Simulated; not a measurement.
Wanted: the native input for a run.

```yaml
Task: relaxation of cell and atoms
Functional: BLYP
Dispersion: D3(BJ)
Potentials_or_basis: built-in PAW
Cutoff: "420 eV (not typed: the program's choice for these potentials)"
k_mesh: 7 × 7 × 2
Occupations: fermi-dirac, width 0.05 eV
Spin: no spin polarisation
```

Crystal: TaSe2.

```
Ta Se
1.0
     3.43000    0.00000    0.00000
    -1.71500    2.97047    0.00000
     0.00000    0.00000   12.71000
Ta Se
2 4
Direct
  0.00000 0.00000 0.75000
  0.00000 0.00000 0.25000
  0.66667 0.33333 0.88200
  0.33333 0.66667 0.38200
  0.66667 0.33333 0.61800
  0.33333 0.66667 0.11800
```

These files were run (other wordings do the same):

input.yaml

```yaml
crystal:
  lattice:
    - [3.43, 0.0, 0.0]
    - [-1.715, 2.970467135, 0.0]
    - [0.0, 0.0, 12.71]
  atoms:
    - { symbol: Ta, position: [0.0, 0.0, 0.75] }
    - { symbol: Ta, position: [0.0, 0.0, 0.25] }
    - { symbol: Se, position: [0.6666666667, 0.3333333333, 0.882] }
    - { symbol: Se, position: [0.3333333333, 0.6666666667, 0.382] }
    - { symbol: Se, position: [0.6666666667, 0.3333333333, 0.618] }
    - { symbol: Se, position: [0.3333333333, 0.6666666667, 0.118] }
hamiltonian:
  xc: blyp
  pseudopotentials: { kind: paw }
  dispersion: d3bj
kpoints:
  mp_grid: { grid: [7, 7, 2] }
scf:
  occupations: { method: fermi_dirac, width: 0.05 }
output:
  forces: true
  stress: true
  eigenvalues: true
relax:
  f_tol: 0.01
  max_steps: 40
  cell: { stress_tol: 0.05 }
```

Potentials or basis: built-in PAW.

Command:

```console
$ dft run input.yaml --threads 2 --pin off --max-ram 5632MiB --backend cpu --events-out ev --progress --plain --runs-dir out
```

It gave:

```json
{"Relaxed volume": "20.77 Å³/atom", "Relaxed cell": "a = 3.450 Å, b = 3.450 Å, c = 12.088 Å, α = 90.00°, β = 90.00°, γ = 120.00°", "Space group after relaxing (to 0.05 Å)": "P6_3/mmc (No. 194)", "Energy gained by relaxing": "13.7 meV/atom", "Ionic steps": "7", "Pressure after relaxing": "0.0 GPa", "Band gap on the k mesh": "none (metal or under the smearing width)"}
```

Caveat: the plane-wave basis is chosen anew once the cell has moved, so the energies of steps on either side of that aren't comparable; the PAW data sets come from PBE, with cores solved anew for the run's functional, which leaves a small shift of forces and pressure.

It took 25 s on 2 threads of Arm Neoverse V1, with other jobs on the host, peak memory 0.46 GiB.
